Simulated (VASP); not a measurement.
Write the native input for VASP 6.6.1 that does the following.

* Task: G0W0 quasiparticle levels
* Functional: PBE
* Potentials or basis: VASP PAW PBE potentials, release 64 (Y_sv_GW, N_GW)
* Cutoff: 450 eV
* k mesh: 6 × 6 × 6
* Occupations: gaussian, width 0.01 eV
* Spin: no spin polarisation
* Cutoff of the response function: 150
* Frequency points: 64
* Empty bands: 70
* GW scheme: G0W0
* GW iterations: 1
* Further INCAR settings: ALGO = EVGW0; EDIFF = 1e-08; NBANDS = 78

YN:

```
Y N
1.0
     0.00000    2.43850    2.43850
     2.43850    0.00000    2.43850
     2.43850    2.43850    0.00000
Y N
1 1
Direct
  0.00000 0.00000 0.00000
  0.50000 0.50000 0.50000
```

One way to write it, as run:

POSCAR

```
YN
1.0
    0.0000000000      2.4385000000      2.4385000000
    2.4385000000      0.0000000000      2.4385000000
    2.4385000000      2.4385000000      0.0000000000
Y N
1 1
Direct
    0.0000000000      0.0000000000      0.0000000000
    0.5000000000      0.5000000000      0.5000000000
```

INCAR.step1

```
PREC     = Accurate       # precision mode
ENCUT    = 450            # plane-wave cutoff, eV
EDIFF    = 1E-8           # SCF threshold, eV
ISMEAR   = 0              # smearing method
SIGMA    = 0.01           # smearing width, eV
LREAL    = False          # projectors in reciprocal space
LASPH    = True           # aspherical terms in the spheres
NELM     = 60             # most SCF steps
ALGO     = Fast           # electronic algorithm
LWAVE    = True           # write WAVECAR
LCHARG   = False          # write CHGCAR
GGA      = PE             # functional
```

INCAR.step2

```
PREC     = Accurate       # precision mode
ENCUT    = 450            # plane-wave cutoff, eV
EDIFF    = 1E-8           # SCF threshold, eV
ISMEAR   = 0              # smearing method
SIGMA    = 0.01           # smearing width, eV
LREAL    = False          # projectors in reciprocal space
LASPH    = True           # aspherical terms in the spheres
NELM     = 1              # most SCF steps
ALGO     = Exact          # electronic algorithm
LWAVE    = True           # write WAVECAR
LCHARG   = False          # write CHGCAR
GGA      = PE             # functional
NBANDS   = 78             # bands
LOPTICS  = True           # frequency-dependent dielectric function
ISTART   = 1
```

INCAR.step3

```
PREC     = Accurate       # precision mode
ENCUT    = 450            # plane-wave cutoff, eV
EDIFF    = 1E-8           # SCF threshold, eV
ISMEAR   = 0              # smearing method
SIGMA    = 0.01           # smearing width, eV
LREAL    = False          # projectors in reciprocal space
LASPH    = True           # aspherical terms in the spheres
ALGO     = EVGW0          # electronic algorithm
LWAVE    = False          # write WAVECAR
LCHARG   = False          # write CHGCAR
GGA      = PE             # functional
NELMGW   = 1            
NBANDS   = 78             # bands
ENCUTGW  = 150            # cutoff of the response function
NOMEGA   = 64             # frequency points
PRECFOCK = Fast         
ISTART   = 1            
NBANDSGW = 16
```

KPOINTS

```
regular mesh
0
Gamma
  6 6 6
```

Potentials or basis: VASP PAW PBE potentials, release 64 (Y_sv_GW, N_GW).

The run is started by

```console
$ cat potpaw_PBE.64/Y_sv_GW/POTCAR potpaw_PBE.64/N_GW/POTCAR > POTCAR
$ cp INCAR.step1 INCAR
$ mpirun -np 1 vasp_std > vasp.out
$ cp INCAR.step2 INCAR
$ mpirun -np 1 vasp_std > vasp.out
$ cp INCAR.step3 INCAR
$ mpirun -np 1 vasp_std > vasp.out
```

It gave:

```
Band gap on the k mesh, mean-field level : 0.16 eV, indirect (least direct gap 0.54 eV)
Quasiparticle gap                        : 0.60 eV
Least direct quasiparticle gap           : 1.05 eV
```

Caveat: bands, screening cutoff and mesh are small and nothing is extrapolated, so the quasiparticle values aren't converged.

Wall time 4.3 min on 1 thread of Intel(R) Xeon(R) 6975P-C (Granite Rapids) (shared host), peak memory 0.45 GiB.
